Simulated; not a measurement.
## Nuclear-site quantities of ScAs as the cell is scaled

```
Sc As
1.0
     0.00000    2.74350    2.74350
     2.74350    0.00000    2.74350
     2.74350    2.74350    0.00000
Sc As
1 1
Direct
  0.00000 0.00000 0.00000
  0.50000 0.50000 0.50000
```

Atom numbers follow the list: Sc1, As2.

The geometry is COD entry 9008711, unchecked; take it as a test cell. It differs from other determinations.

Theory: DFT, LDA, all-electron PAW with datasets made for the crystal, scalar-relativistic.

Sampling and basis: a Γ-centred 10×10×10 k mesh, Fermi–Dirac smearing of 0.03 eV, cutoff 240 eV (chosen by the program for this cell), no spin polarisation.

The contact density is the mean electron density over the nuclear volume; its changes follow the s electrons' response to bonding and compression. Changes below are taken from the unscaled cell, where it is 48276.3 e/Å³ at Sc1, 234412 e/Å³ at As2.

| V/V(cell) | P (GPa) | Δρ(0) Sc1 (e/Å³) | Δρ(0) As2 (e/Å³) |
| --- | --- | --- | --- |
| 0.9400 | -1.2 | 0.05 | -0.49 |
| 0.9600 | -3.1 | 0.03 | -0.36 |
| 0.9800 | -4.8 | 0.02 | -0.19 |
| 0.9900 | -5.6 | 0.01 | ? |
| 1.0000 | -6.3 | 0.00 | 0.00 |
| 1.0100 | -7.0 | -0.01 | ? |
| 1.0200 | -7.7 | -0.02 | 0.22 |
| 1.0400 | -8.9 | -0.03 | ? |
| 1.0600 | -10.0 | -0.05 | 0.75 |

Problem. What belongs in the row "1.0400", column "Δρ(0) As2 (e/Å³)"?

Solution. 0.48.

Problem. Fill in "Δρ(0) As2 (e/Å³)" for the row "1.0100".

Solution. 0.11.

Problem. Give the missing entry: row "0.9900", column "Δρ(0) As2 (e/Å³)".

Solution. -0.10.

The datasets are made afresh for each cell, so very small changes are uncertain.

Run times: 9 timed runs behind this (inputs of 2 atoms) needed 7 to 14 s of wall time each (median 7.6 s), on one thread of Arm Neoverse V2. Launch command: `dft run input.yaml --threads 1 --pin off --max-ram 3072MiB --backend cpu --events-out ev --progress --plain --runs-dir out`. The hosts were shared with other jobs. The program was a development build.
